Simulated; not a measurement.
# TaN as a strained film

These are results of DFT r2SCAN, scalar-relativistic, plane waves, PAW, not measurements. Settings: 500 eV cutoff, 12×12×12 k-mesh, Gaussian smearing of 0.10 eV, no spin polarisation.

The relaxed crystal:

```
CELL_PARAMETERS angstrom
5.19963 0.00000 0.00000
-2.59981 4.50301 0.00000
0.00000 0.00000 2.91036
ATOMIC_POSITIONS crystal
Ta 0.33333 0.66667 0.50000
Ta 0.66667 0.33333 0.50000
Ta 0.00000 0.00000 0.00000
N 0.39241 0.00000 0.00000
N 0.60759 0.60759 0.00000
N 0.00000 0.39241 0.00000
```

The a-b plane is strained alike in both directions, as on a substrate, while c and the atoms relax within the symmetry that the strain leaves. Stress is positive in compression; energies are free energies at the smearing used, per atom. In a metal the modulus and the response of c depend on the k mesh and the smearing, and in simple metals such as Al they can be off by tens of per cent.

Spin–orbit coupling is left out, which can shift energies with elements as heavy as these.

```tsv
strain (%)	c (Å)	σ in plane (GPa)	ΔE (meV/atom)
-1.0	2.9252	7.20	5.00
+0.0	2.9104	-0.02	0.00
+1.0	2.8963	-6.73	4.85
```

Question: Get the biaxial modulus twice, from the stresses and from the energies of the innermost pair.

Answer: From stress: M = −Δσ/Δε = (7.20 − (-6.73)) / 0.020 = 696 GPa. Two in-plane directions each store σε/2, so the energy density is Mε²: M = (mean ΔE)/(V ε²) = 4.92 meV / (11.357 Å³ × 0.010²) × 0.16022 GPa Å³/meV = 694 GPa. The two agree.

Question: How does c respond, and up to what thickness can a film with 1 % or 2 % misfit stay coherent on a thick substrate?

Answer: c answers with ε_c = −0.50 ε. In an isotropic solid that ratio is 2ν/(1 − ν), so ν = r/(2 + r) = 0.20. A film of thickness h stores Mε²h per area, 69.6 mJ/m² per nm at 1 %. The Matthews–Blakeslee balance for pure edge misfit dislocations, h = b/(8πf(1 + ν)) × (ln(h/b) + 1), with b taken as the in-plane vector a = 5.20 Å, solved by iteration, gives 5.9 nm at f = 1 % and 2.0 nm at 2 %. This is an isotropic estimate in which the moduli cancel; the real Burgers vector, glide system, anisotropy and slow kinetics can shift it by a factor of a few, mostly upward.

Wall time of the runs with 6 atoms in the input, where recorded: r2SCAN single point, 45 s; r2SCAN cell relaxation (2 runs), 3.8 to 4.3 min each. They ran on one thread of Intel Xeon Platinum 8375C (Ice Lake). Launch command: `dft run input.yaml --threads 1 --pin off --max-ram 2560MiB --backend cpu --events-out ev --progress --plain --runs-dir out`. This isn't a like-for-like benchmark. The hosts were shared, and the program was a development build.
